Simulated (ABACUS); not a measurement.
ScCu:

```
CELL_PARAMETERS angstrom
3.25600 0.00000 0.00000
0.00000 3.25600 0.00000
0.00000 0.00000 3.25600
ATOMIC_POSITIONS crystal
Cu 0.00000 0.00000 0.00000
Sc 0.50000 0.50000 0.50000
```

```yaml
Program: ABACUS 3.10.1
Task: single point
Functional: PBE
Potentials_or_basis: PseudoDojo NC SR 0.4.1 PBE standard
Cutoff: 1252 eV
Density_cutoff: 5007 eV
Basis: plane waves
k_mesh: 8 × 8 × 8
Occupations: fermi-dirac, width 0.05 eV
Spin: no spin polarisation
```

On this cell: largest force zero by symmetry; band gap on the k mesh none (metal or under the smearing width).

The same run follows on a disturbed copy (atoms moved at random, drawn with an rms of 0.05 Å):

```
CELL_PARAMETERS angstrom
3.25600 0.00000 0.00000
0.00000 3.25600 0.00000
0.00000 0.00000 3.25600
ATOMIC_POSITIONS crystal
Cu 0.98844 0.99976 0.99453
Sc 0.48719 0.49766 0.50036
```

Problem. What changes?

Solution. The energy (extrapolated to zero smearing) moves by +0.4 meV/atom; largest force 0.069 eV/Å; band gap on the k mesh none (metal or under the smearing width).

Forces on the atoms (eV/Å):
```
Cu  -0.014 -0.023  0.064
Sc   0.014  0.023 -0.064
```

Of two timed runs behind this (PBE single point; inputs of 2 atoms), the shorter took 20 s of wall time and the longer 88 s, on 4 MPI ranks of Intel Xeon Platinum 8488C (Sapphire Rapids). Launch command: `OMP_NUM_THREADS=1 mpirun -np 4 abacus > log`. The hosts were shared with other jobs, which can slow a run.
